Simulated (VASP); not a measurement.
LaTe:

```
La Te
1.0
     0.00000    3.21800    3.21800
     3.21800    0.00000    3.21800
     3.21800    3.21800    0.00000
La Te
1 1
Direct
  0.00000 0.00000 0.00000
  0.50000 0.50000 0.50000
```

- Program: VASP 6.6.1
- Task: relaxation of cell and atoms
- Functional: PBE
- Potentials or basis: VASP PAW PBE potentials, release 64 (La_GW, Te_GW)
- Cutoff: 630 eV
- k mesh: 7 × 7 × 7
- Occupations: fermi-dirac, width 0.05 eV
- Spin: no spin polarisation

At the start: pressure 1.3 GPa; volume 33.32 Å³/atom.

Where does the relaxation end?

Over 3 steps the energy falls by 3.1 meV/atom and the volume is 34.09 Å³/atom (+2.3 %); space group Fm-3m (No. 225, to 0.05 Å).

Step by step:
| step | energy change (eV) | largest force (eV/Å) | pressure (GPa) | volume (Å³) |
| --- | --- | --- | --- | --- |
| 1 | 0.0000 | 0.0000 | 1.31 | 66.65 |
| 2 | -0.0030 | 0.0000 | -0.87 | 69.31 |
| 3 | -0.0061 | 0.0000 | 0.01 | 68.18 |

Final structure:
```
La Te
1.0
     0.00000    3.24248    3.24248
     3.24248    0.00000    3.24248
     3.24248    3.24248    0.00000
La Te
1 1
Cartesian
  0.0000 0.0000 0.0000
  3.2425 3.2425 3.2425
```

Run time: the PBE cell relaxation behind this (2 atoms in its input) took 83 s (wall time) on one MPI rank of AMD EPYC 7R43 (Zen 3). Command: `mpirun -np 1 vasp_std > vasp.out`. The host was shared, so the time is rough.
